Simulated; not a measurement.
The calculation used DFT PBE, scalar-relativistic, plane waves, PAW.

Levels along Γ–M–K–Γ–A–L–H–A | L–M | H–K, in eV from the Fermi level, sorted by energy at each point. Points in fractions of the primitive reciprocal vectors: Γ (0.000 0.000 0.000), M (0.500 0.000 0.000), K (0.333 0.333 0.000), A (0.000 0.000 0.500), L (0.500 0.000 0.500), H (0.333 0.333 0.500).
```csv
point,"k (1/Å, with 2π)",band 12,band 13,band 14,band 15,band 16,band 17,band 18
Γ,0.000,-3.56,-3.10,0.00,0.50,0.50,1.10,1.10
-,0.166,-3.54,-2.74,0.03,0.13,0.64,0.82,0.91
-,0.332,-3.52,-2.50,-0.81,0.00,0.72,0.82,1.05
-,0.498,-3.56,-2.52,-1.51,-0.46,0.83,1.37,1.71
-,0.664,-3.68,-2.84,-1.86,-0.71,1.29,2.04,2.56
-,0.830,-3.82,-3.25,-1.91,-0.66,2.03,2.69,3.48
-,0.996,-3.93,-3.54,-1.86,-0.43,2.87,3.10,4.25
M,1.162,-3.97,-3.65,-1.83,-0.31,3.23,3.35,4.53
-,1.258,-4.04,-3.57,-1.84,-0.38,3.10,3.28,4.78
-,1.354,-4.18,-3.39,-1.87,-0.57,2.92,3.08,4.70
-,1.450,-4.18,-3.16,-1.92,-0.85,2.81,2.85,4.37
-,1.545,-4.08,-2.90,-1.95,-1.16,2.54,2.89,3.96
-,1.641,-3.97,-2.68,-1.95,-1.45,2.34,2.97,3.59
-,1.737,-3.88,-2.54,-1.88,-1.66,2.31,2.81,3.54
K,1.833,-3.85,-2.51,-1.79,-1.79,2.50,2.50,3.61
-,2.025,-3.96,-2.58,-1.95,-1.62,2.14,3.24,3.55
-,2.216,-4.20,-2.65,-2.23,-1.37,2.05,2.68,3.59
-,2.408,-4.06,-2.61,-2.31,-1.00,1.56,1.99,3.63
-,2.600,-3.75,-2.49,-1.87,-0.54,0.85,1.37,2.39
-,2.791,-3.56,-2.46,-1.06,-0.01,0.54,0.87,1.34
-,2.983,-3.54,-2.69,-0.09,0.15,0.69,0.78,0.85
Γ,3.175,-3.56,-3.10,0.00,0.50,0.50,1.10,1.10
-,3.265,-3.58,-3.07,-0.06,0.45,0.45,1.14,1.14
-,3.356,-3.61,-2.96,-0.23,0.31,0.31,1.30,1.30
-,3.446,-3.66,-2.79,-0.47,0.14,0.14,1.57,1.57
-,3.536,-3.72,-2.57,-0.74,-0.03,-0.03,1.93,1.93
-,3.627,-3.76,-2.31,-1.04,-0.16,-0.16,2.33,2.33
-,3.717,-3.79,-2.02,-1.35,-0.24,-0.24,2.70,2.70
A,3.808,-3.80,-1.79,-1.58,-0.27,-0.27,2.88,2.88
-,3.974,-3.77,-1.75,-1.70,-0.46,-0.15,2.74,2.76
-,4.140,-3.69,-2.08,-1.55,-0.91,0.20,2.58,2.61
-,4.306,-3.60,-2.42,-1.62,-1.15,0.71,2.44,2.55
-,4.472,-3.55,-2.60,-1.99,-0.97,1.19,2.02,2.79
-,4.638,-3.54,-2.45,-2.17,-0.81,1.43,1.66,3.22
-,4.804,-3.55,-2.45,-1.70,-0.83,1.49,1.50,3.94
L,4.970,-3.55,-2.48,-1.23,-1.05,1.48,1.50,4.19
-,5.066,-3.71,-2.39,-1.25,-0.92,0.86,2.14,3.99
-,5.161,-4.07,-2.19,-1.30,-0.61,0.28,2.78,3.60
-,5.257,-4.41,-1.94,-1.36,-0.23,-0.21,3.20,3.38
-,5.353,-4.31,-1.67,-1.43,-0.65,0.21,2.82,3.54
-,5.449,-4.21,-1.47,-1.43,-0.95,0.63,2.49,3.12
-,5.545,-4.15,-1.51,-1.25,-1.11,1.06,2.25,2.71
H,5.641,-4.13,-1.53,-1.17,-1.17,1.27,2.33,2.33
-,5.832,-4.19,-1.49,-1.30,-1.16,0.88,1.78,3.50
-,6.024,-4.33,-1.82,-1.22,-1.20,0.51,1.49,3.48
-,6.216,-4.33,-2.05,-1.38,-1.27,0.47,1.64,2.73
-,6.407,-4.03,-2.05,-1.52,-1.39,0.58,2.16,2.16
-,6.599,-3.77,-2.06,-1.53,-1.07,0.30,2.26,2.61
-,6.791,-3.76,-1.77,-1.70,-0.51,-0.11,2.69,2.74
A,6.982,-3.80,-1.79,-1.58,-0.27,-0.27,2.88,2.88
L,6.982,-3.55,-2.48,-1.23,-1.05,1.48,1.50,4.19
-,7.073,-3.58,-2.56,-1.31,-0.95,1.57,1.57,4.18
-,7.163,-3.64,-2.75,-1.43,-0.80,1.79,1.81,4.15
-,7.254,-3.73,-3.00,-1.54,-0.65,2.12,2.15,4.12
-,7.344,-3.82,-3.25,-1.65,-0.51,2.53,2.53,4.12
-,7.435,-3.90,-3.46,-1.74,-0.41,2.88,2.94,4.18
-,7.525,-3.95,-3.60,-1.81,-0.34,3.13,3.25,4.36
M,7.615,-3.97,-3.65,-1.83,-0.31,3.23,3.35,4.53
H,7.615,-4.13,-1.53,-1.17,-1.17,1.27,2.33,2.33
-,7.706,-4.12,-1.60,-1.20,-1.20,1.38,2.36,2.36
-,7.796,-4.08,-1.76,-1.29,-1.29,1.68,2.43,2.43
-,7.887,-4.03,-1.97,-1.42,-1.42,2.10,2.51,2.51
-,7.977,-3.97,-2.18,-1.55,-1.55,2.55,2.55,2.58
-,8.068,-3.91,-2.35,-1.68,-1.68,2.54,2.54,3.06
-,8.158,-3.86,-2.47,-1.76,-1.76,2.51,2.51,3.45
K,8.249,-3.85,-2.51,-1.79,-1.79,2.50,2.50,3.61
```

The cell has space group P-3m1, 3 atoms and 30 electrons in the valence of the PAW potentials, and holds 2 elements, among them C; it is relaxed at this level.

Cutoff 420 eV, k mesh 18×18×10. No spin polarisation.

Q: Which material gives these bands?

A: Ta$_{2}$C, conventional cell a = 3.122 Å, b = 3.122 Å, c = 4.962 Å, α = 90.00°, β = 90.00°, γ = 120.00°. Other compounds weren't ruled out.

Spin-orbit coupling is left out, which matters for the bands of heavy elements.

It was relaxed from a measured cell (COD).

Wall-clock times with 3 atoms in the input, where recorded: PBE single point, 49 s; PBE cell relaxation, 57 s. They ran on one thread of Intel Xeon Platinum 8488C (Sapphire Rapids). Launch command: `dft run input.yaml --threads 1 --pin off --max-ram 2560MiB --backend cpu --events-out ev --progress --plain --runs-dir out`. Each time covers all that its run computed. The hosts were shared, and the program was a development build.
